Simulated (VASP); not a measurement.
Input of a VASP 6.6.1 run:

INCAR

```
SYSTEM = BaO2
PREC = Accurate ; ENCUT = 520
EDIFF = 1E-7 ; ISMEAR = -1
SIGMA = 0.05 ; LREAL = .False.
LASPH = .True. ; NELM = 60
ALGO = Normal ; ISIF = 2
LWAVE = .False. ; LCHARG = .False.
METAGGA = TPSS ; LMIXTAU = .True.
NBANDS = 18
```

File KPOINTS:

```
Automatic mesh
0
Gamma
  10 10 10
  0 0 0
```

File POSCAR:

```
BaO2
1.0
   -1.9008000000      1.9008000000      3.3893000000
    1.9008000000     -1.9008000000      3.3893000000
    1.9008000000      1.9008000000     -3.3893000000
Ba O
1 2
Direct
    0.0000000000      0.0000000000      0.0000000000
    0.6093000000      0.6093000000      0.0000000000
    0.3907000000      0.3907000000      0.0000000000
```

File KPOINTS_OPT:

```
path GXYSGZS1NPY1Z,XP
15
line-mode
reciprocal
 0.0000000000  0.0000000000  0.0000000000  G
 0.0000000000  0.0000000000  0.5000000000  X

 0.0000000000  0.0000000000  0.5000000000  X
-0.1572616499  0.1572616499  0.5000000000  Y

-0.1572616499  0.1572616499  0.5000000000  Y
-0.3286308249  0.3286308249  0.3286308249  S

-0.3286308249  0.3286308249  0.3286308249  S
 0.0000000000  0.0000000000  0.0000000000  G

 0.0000000000  0.0000000000  0.0000000000  G
 0.5000000000  0.5000000000 -0.5000000000  Z

 0.5000000000  0.5000000000 -0.5000000000  Z
 0.3286308249  0.6713691751 -0.3286308249  S1

 0.3286308249  0.6713691751 -0.3286308249  S1
 0.0000000000  0.5000000000  0.0000000000  N

 0.0000000000  0.5000000000  0.0000000000  N
 0.2500000000  0.2500000000  0.2500000000  P

 0.2500000000  0.2500000000  0.2500000000  P
 0.5000000000  0.5000000000 -0.1572616499  Y1

 0.5000000000  0.5000000000 -0.1572616499  Y1
 0.5000000000  0.5000000000 -0.5000000000  Z

 0.0000000000  0.0000000000  0.5000000000  X
 0.2500000000  0.2500000000  0.2500000000  P
```

Potentials or basis: VASP PAW PBE potentials, release 64 (Ba_sv, O).

The run is started by

```console
$ cat potpaw_PBE.64/Ba_sv/POTCAR potpaw_PBE.64/O/POTCAR > POTCAR
$ mpirun -np 1 vasp_std > vasp.out
```

Q: Predict the largest force.

A: 0.637 eV/Å.

Q: Predict the band gap along the path.

A: 2.26 eV, direct.

Stress tensor (GPa, compression positive):
```
2.60 0.00 0.00
0.00 2.60 0.00
0.00 0.00 6.82
```

Caveat: the PAW data sets were made with another functional, which shifts forces and pressure a little; spin-orbit coupling is left out, which moves the levels of the heavy elements. TPSS opens gaps a little over a GGA but as a rule still falls short of measured ones.

The TPSS band structure behind this (3 atoms in its input) took 4.3 min on one MPI rank of Intel Xeon 6975P-C (Granite Rapids). The host was shared with other jobs.
